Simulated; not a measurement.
# Mg3Si (P2): further runs

One crystal, Mg3Si, is run at these levels: PBEsol; tasks: relaxation of the atoms.

Program: an electronic-structure code. These are calculated values, not measurements. Logs are shortened: lines on timing, memory, paths and dates and some standing lists are left out, and cuts for length are marked.

### Step 1. Starting point

The structure is monoclinic, space group P2 (No. 3). The conventional cell has a = 3.128 Å, b = 5.196 Å, c = 4.936 Å, α = 90.00°, β = 92.29°, γ = 90.00°. Si (site symmetry 2) has 10 Mg at 2.98 to 3.09 Å and 2 Si at 3.13 Å as nearest neighbours. Mg (site symmetry 2) has 10 Mg at 2.97 to 3.13 Å and 2 Si at 2.98 Å as nearest neighbours. Around Mg (site symmetry 2) lie 8 Mg at 2.97 to 3.13 Å and 4 Si at 2.99 to 3.09 Å. Mg (site symmetry 2) is surrounded by 8 Mg at 3.01 to 3.13 Å and 4 Si at 3.02 to 3.05 Å.

The cell comes from a database or a generator and needn't be the stable form of this composition.

### Step 2. Relaxation of the atoms, PBEsol, 20.04 Å³/atom

input.yaml

```yaml
crystal:
  lattice:
    - [3.127251, -0.06254502, 0.0]
    - [-0.09870384, 4.935192, 0.0]
    - [0.0, 0.0, 5.196337]
  atoms:
    - { symbol: Si, position: [0.5, 0.0, 0.164367] }
    - { symbol: Mg, position: [0.5, 0.5, 0.841382] }
    - { symbol: Mg, position: [0.0, 0.5, 0.326476] }
    - { symbol: Mg, position: [0.0, 0.0, 0.667775] }
hamiltonian:
  xc: pbesol
  pseudopotentials: { kind: paw }
kpoints:
  mp_grid: { grid: [7, 5, 5] }
scf:
  occupations: { method: fermi_dirac, width: 0.05 }
output:
  forces: true
  stress: true
  eigenvalues: true
  write_density: true
  write_potential: true
  elf: true
  volumetric_format: npy
relax:
  f_tol: 0.01
  max_steps: 40
```

Potentials or basis: built-in PAW.

Launch:

```console
dft run input.yaml --threads 2 --pin off --max-ram 5632MiB --backend cpu --events-out ev --progress --plain --runs-dir out
```

The program printed:

```text
Warning: output.stress: scf.convergence.dr2_threshold = 1e-7 eV (the SCF's general default) is looser than the 4e-10 eV advised for a printed stress (1e-10 eV for each atom of the cell: 4). What an SCF threshold leaves in a stress goes as its square root, and in the free energy as the threshold itself, and one threshold admits the most on a small cell: of the crystals measured, under no hybrid functional and no lock of the moments, on runs that ended without the residual-converged pass, on stresses that held no estimate of that error, the worst erred by over 100 MPa in a component at 1e-7 eV an atom and by under 5 at 1e-10. Every solve of this run answers to scf.convergence.dr2_threshold, and the tensor of one is reported: a single SCF on the reported geometry and on this run's grids (its basis.xc_grid and basis.ecutrho_ratio typed), with scf.convergence.dr2_threshold at 4e-10 eV or tighter, prints it and tightens no other solve. Else set scf.convergence.dr2_threshold to 4e-10 eV or tighter. The threshold is an SCF's pass mark: one that does not reach it within its budget of iterations ends unconverged, or closes short of it on a stop that the run arms, and scf.convergence.dr2_threshold's page says what that costs each kind of run
Warning: RAYON_NUM_THREADS=2 ignored (pool sized by the plan → 2); use --threads N
Engine: dft, x86_64-unknown-linux-gnu
Pseudopotentials: kind: paw
Pseudopotential: Si, paw, valence charge 4, recommended cutoff 420 eV (normal), Si.paw
Pseudopotential: Mg, paw, valence charge 10, recommended cutoff 420 eV (normal), Mg.paw
Functional definition: PBEsol
  exchange = pbesol_x
  correlation = pbesol_c
Crystal: 4 atoms, lattice volume = 80.166 Å³
Basis set: ecut = 420 eV, 1551 PW (Γ), exchange–correlation on 48×72×72 points (8 copies of the dense FFT grid, shifted against one another)
Bands: 21, of which v1, the nominal top of the filled ones, is band 17 counted from 1 (16 counted from 0)
Symmetry: 2 space group operations
Space group: P2 (ITA 3), of the structure as read, at distance tolerance 4.3e-5 Å
k-points: 54 of 175 (time reversal used)
Non-local potential: Si, projectors of the file, l = 0: 2, l = 1: 2, l = 2: 2
Non-local potential: Mg, projectors of the file, l = 0: 3, l = 1: 2, l = 2: 1
PAW form: soft (Blöchl's): semilocal exchange-correlation on the pseudo side does not see the compensation charge
PAW frozen core: Si, regenerated for the run's functional, and the local potential with it (the file was generated under x = pbe(κ = 0.804, μ = 0.2195149727645171), c = pbe(β = 0.06672455060314922))
PAW frozen core: Mg, regenerated for the run's functional, and the local potential with it (the file was generated under x = pbe(κ = 0.804, μ = 0.2195149727645171), c = pbe(β = 0.06672455060314922))
PAW one-centre angular grid: Si, 110 points (default); XC on 64 Gauss nodes
PAW one-centre angular grid: Mg, 110 points (default); XC on 64 Gauss nodes
Initial density: superposition of atomic densities (neutral atoms: chi_scale 0, normalization atom), corrected by the library's trained network
Initial wavefunctions: pseudopotential atomic-orbital guess
Functional: x = pbesol(κ = 0.804, μ = 0.12345679012345678), c = pbesol(β = 0.046)
SCF iter   1: F=—  HF=-6357.415812 eV  |F-HF|=—  |Δ(HF+E_count)|=         —  Δρ=2.48e-3  dr2=1.01e-2  ethr=1.77e-3  ⟨swp⟩=5.8  Hψ=5274  notcnv=0
preconditioner: auto → Kerker (q_TF=auto, 2.365 Å⁻¹)  [metal: Δε(μ)=0.019 eV  Ē_g=6.014 eV  σ=0.050 eV  W_gap=0.09  n_scr=16 (ndim 8)  ℏωp=13.1 eV  f_vac=0.000  D(μ)=1.26/eV (n_scr^D=4)]
SCF iter   2: F=—  HF=-6357.412281 eV  |F-HF|=—  |Δ(HF+E_count)|=   3.53e-3  Δρ=1.37e-3  dr2=4.07e-3  ethr=2.98e-5  ⟨swp⟩=1.1  Hψ=1573  notcnv=0
SCF iter   3: F=—  HF=-6357.411152 eV  |F-HF|=—  |Δ(HF+E_count)|=   1.13e-3  Δρ=3.99e-4  dr2=3.18e-4  ethr=1.20e-5  ⟨swp⟩=2.0  Hψ=1529  notcnv=0
SCF iter   4: F=—  HF=-6357.411010 eV  |F-HF|=—  |Δ(HF+E_count)|=   1.42e-4  Δρ=1.43e-4  dr2=2.23e-5  ethr=9.35e-7  ⟨swp⟩=2.0  Hψ=1946  notcnv=0
iter 5 did not close the SCF: its close was put off for the readings that it lacked (scf_convergence_deferred on its scf_iter line)
SCF iter   5: F=-6357.410996 eV  HF=-6357.410996 eV  |F-HF|=7.01e-7  |Δ(HF+E_count)|=   1.37e-5  Δρ=4.03e-5  dr2=1.47e-6  ethr=6.56e-8  ⟨swp⟩=2.0  Hψ=1946  notcnv=0
SCF iter   6: F=-6357.410996 eV  HF=-6357.410996 eV  |F-HF|=1.36e-7  |Δ(HF+E_count)|=   2.55e-7  Δρ=1.33e-5  dr2=8.27e-8  ethr=4.32e-9  ⟨swp⟩=6.6  Hψ=7642  notcnv=0
SCF 1 converged in 6 iterations: F = -6357.410996 eV  dr2 = 8.27e-8
relax step   1: F+E_penalty+E_count = -6357.41099602 eV  Δ(F+E_penalty+E_count) = +0.000e0 eV  max|allowed force component| = 6.502e-2 eV/Å  Δτ_max = 0.0000 Å  (6 SCF iters, dr2 threshold 2.50e-6 eV, accepted)
Initial density: handed on by an earlier stage of this run
Initial wavefunctions: those handed on with the density
iter 1 solved again at ethr=1.05e-6 eV; its pass at ethr=3.10e-3 eV (dr2=3.57e-4 eV) is discarded
SCF iter   1: F=—  HF=-6357.411598 eV  |F-HF|=—  |Δ(HF+E_count)|=         —  Δρ=3.44e-4  dr2=3.44e-4  ethr=1.05e-6  ⟨swp⟩=2.8  Hψ=4102  notcnv=0  defer=3
preconditioner: auto → Kerker (q_TF=auto, 2.365 Å⁻¹)  [metal: Δε(μ)=0.020 eV  Ē_g=6.005 eV  σ=0.050 eV  W_gap=0.10  n_scr=16 (ndim 8)  ℏωp=13.1 eV  f_vac=0.000  D(μ)=1.33/eV (n_scr^D=4)]
SCF iter   2: F=—  HF=-6357.411550 eV  |F-HF|=—  |Δ(HF+E_count)|=   4.81e-5  Δρ=2.24e-4  dr2=1.60e-4  ethr=1.01e-6  ⟨swp⟩=1.0  Hψ=1133  notcnv=0  defer=3
SCF iter   3: F=—  HF=-6357.411474 eV  |F-HF|=—  |Δ(HF+E_count)|=   7.60e-5  Δρ=2.53e-5  dr2=6.54e-7  ethr=4.71e-7  ⟨swp⟩=2.0  Hψ=1334  notcnv=0  defer=3
SCF iter   4: F=-6357.411474 eV  HF=-6357.411474 eV  |F-HF|=2.83e-8  |Δ(HF+E_count)|=   1.90e-8  Δρ=7.45e-6  dr2=5.59e-8  ethr=7.77e-10  ⟨swp⟩=10.1  Hψ=8157  notcnv=0
SCF 2 converged in 4 iterations: F = -6357.411474 eV  dr2 = 5.59e-8
relax step   2: F+E_penalty+E_count = -6357.41147378 eV  Δ(F+E_penalty+E_count) = -4.778e-4 eV  max|allowed force component| = 2.698e-2 eV/Å  Δτ_max = 0.0159 Å  (4 SCF iters, dr2 threshold 2.64e-7 eV, accepted)
SCF iter   1: F=—  HF=-6357.411601 eV  |F-HF|=—  |Δ(HF+E_count)|=         —  Δρ=1.03e-4  dr2=3.36e-5  ethr=6.73e-7  ⟨swp⟩=3.0  Hψ=2617  notcnv=0  defer=3
preconditioner: auto → Kerker (q_TF=auto, 2.365 Å⁻¹)  [metal: Δε(μ)=0.034 eV  Ē_g=6.006 eV  σ=0.050 eV  W_gap=0.17  n_scr=16 (ndim 8)  ℏωp=13.1 eV  f_vac=0.000  D(μ)=1.35/eV (n_scr^D=4)]
SCF iter   2: F=—  HF=-6357.411563 eV  |F-HF|=—  |Δ(HF+E_count)|=   3.78e-5  Δρ=6.70e-5  dr2=1.52e-5  ethr=9.87e-8  ⟨swp⟩=1.0  Hψ=1566  notcnv=0  defer=3
SCF iter   3: F=-6357.411559 eV  HF=-6357.411559 eV  |F-HF|=3.89e-8  |Δ(HF+E_count)|=   4.03e-6  Δρ=7.36e-6  dr2=5.89e-8  ethr=2.94e-10  ⟨swp⟩=8.3  Hψ=7668  notcnv=0
SCF 3 converged in 3 iterations: F = -6357.411559 eV  dr2 = 5.89e-8
relax step   3: F+E_penalty+E_count = -6357.41155883 eV  Δ(F+E_penalty+E_count) = -8.505e-5 eV  max|allowed force component| = 2.737e-3 eV/Å  Δτ_max = 0.0040 Å  (3 SCF iters, accepted)
SCF converged after 3 iterations
Free energy (F): -6357.411559 eV
Harris-Foulkes:  -6357.411559 eV  (|F-HF|=3.89e-8)
Internal energy: -6357.400105 eV  (E = F + TS)
E sigma→0 (E₀):  -6357.405832 eV
Entropy (-TS):   -0.011454 eV (-2.864 meV/atom)
Fermi energy:    6.808193 eV
--- Per-component energies (eV) ---
  E_band       = -1027.606298
  E_kinetic    = 263.929736
  E_local      = -4937.175617  (includes V_loc(G=0)·N_el)
  E_nonlocal   = 314.507984
  E_hartree    = 1784.941103
  E_xc         = -139.521160
  E_vxc        = -156.802475  (∫ρ·V_xc dr)
  E_paw        = -1341.826699  (= ΣΔE_a)
  E_vpaw       = -81.950463  (= ΣTr[D̂ρ^β])
  E_aug_tail   = 0.000004  (compensation charges beyond the density's cutoff)
  E_ewald      = -2302.463603
  E_core_change = 0.208147  (= ΣΔE_core)
  E_smearing   = -0.011454  (= −TS)
  E_closure    = -0.000000  (closes the sum)
  Σ components = -6357.411559   (vs F -6357.411559, Δ=0.00e0)
--- Forces (eV/Å), atoms counted from 1 ---
  atom   1  Si    -0.00000000     0.00000000    -0.00043353
  atom   2  Mg     0.00000000     0.00000000     0.00027092
  atom   3  Mg     0.00000000     0.00000000    -0.00257524
  atom   4  Mg    -0.00000000     0.00000000     0.00273728
  max |Σ_I F_I| component: 5.63e-7 eV/Å
--- Stress (GPa, compression-positive) ---
       -0.673580       0.712711       0.000000
        0.712711      -3.263380      -0.000000
        0.000000      -0.000000      -0.077047
  P = ⅓ Tr σ = -1.3380 GPa (-13.380 kbar)
--- Band table (eV; the first three rows and the last of 54) ---
  k-point 0: bands = ["-68.9898", "-68.9053", "-68.7618", "-35.9365", "-35.9315", "-35.9244", "-35.8569", "-35.8409", "-35.8389", "-35.7092", "-35.7027", "-35.6882", "-2.6733", "2.7646", "3.4164", "3.7218", "5.0449", "8.7133", "9.4278", "9.7777", "10.1618"]
  k-point 1: bands = ["-68.9898", "-68.9053", "-68.7618", "-35.9358", "-35.9314", "-35.9244", "-35.8569", "-35.8409", "-35.8389", "-35.7100", "-35.7027", "-35.6882", "-2.5338", "1.5426", "3.8691", "4.2249", "5.9397", "7.4485", "8.2022", "10.8060", "11.4915"]
  k-point 2: bands = ["-68.9898", "-68.9053", "-68.7618", "-35.9347", "-35.9313", "-35.9243", "-35.8570", "-35.8409", "-35.8390", "-35.7111", "-35.7027", "-35.6883", "-2.2431", "0.5025", "4.1991", "4.8722", "6.2371", "6.3538", "8.9768", "10.9145", "11.7124"]
  k-point 53: bands = ["-68.9885", "-68.9041", "-68.7606", "-35.9508", "-35.9336", "-35.9238", "-35.8616", "-35.8537", "-35.8370", "-35.7086", "-35.7080", "-35.7023", "0.1924", "3.1888", "3.4294", "5.1079", "5.5320", "7.3651", "7.6181", "8.7468", "9.4092"]
--- Relaxed structure (3 steps of the walk, 3 accepted, 0 SCFs on fresh bases) ---
  F+E_penalty+E_count = -6357.41155883 eV   max|allowed force component| = 2.737e-3 eV/Å
  atoms:
    - { symbol: Si, position: [0.49999999999999994, 0.0, 0.16551738782493536] }
    - { symbol: Mg, position: [0.49999999999999994, 0.5, 0.8386415969101826] }
    - { symbol: Mg, position: [3.469446951953614e-18, 0.49999999999999994, 0.3265309326700454] }
    - { symbol: Mg, position: [-2.833024293387598e-19, -3.590368137458751e-21, 0.6693100825948366] }
```

Wall time 3.4 s (2 threads of AMD EPYC 9R45 (Zen 5), shared host); peak memory 0.48 GiB.

Results:

```yaml
Free_energy: -6357.4116 eV
Energy_gained_by_relaxing: 0.1 meV/atom
Ionic_steps: 3
Pressure_after_relaxing: -1.3 GPa
Band_gap_on_the_k_mesh: none (metal or under the smearing width)
```

Caveat: the PAW data sets come from PBE, with cores solved anew for the run's functional, which leaves a small shift of forces and pressure; the thresholds are loose for stress.

### Step 3. Relaxation of the atoms, PBEsol, 20.05 Å³/atom

Changes to input.yaml since step 2:

```diff
@@ -2,4 +2,4 @@
   lattice:
-    - [3.127251, -0.06254502, 0.0]
-    - [-0.09870384, 4.935192, 0.0]
+    - [3.127251, -0.03127251, 0.0]
+    - [-0.04935192, 4.935192, 0.0]
     - [0.0, 0.0, 5.196337]
@@ -21,6 +21,2 @@
   eigenvalues: true
-  write_density: true
-  write_potential: true
-  elf: true
-  volumetric_format: npy
 relax:
```

Potentials or basis: built-in PAW.

Launch:

```console
dft run input.yaml --threads 2 --pin off --max-ram 5632MiB --backend cpu --events-out ev --progress --plain --runs-dir out
```

Wall time 3 s (2 threads of AMD EPYC 9R45 (Zen 5), shared host); peak memory 0.48 GiB.

Results (log left out):

* Free energy: -6357.4167 eV
* Energy gained by relaxing: 0.2 meV/atom
* Ionic steps: 3
* Pressure after relaxing: -1.4 GPa
* Largest force after relaxing: 0.003 eV/Å
* Band gap on the k mesh: none (metal or under the smearing width)

Caveat: the PAW data sets come from PBE, with cores solved anew for the run's functional, which leaves a small shift of forces and pressure; the thresholds are loose for stress.
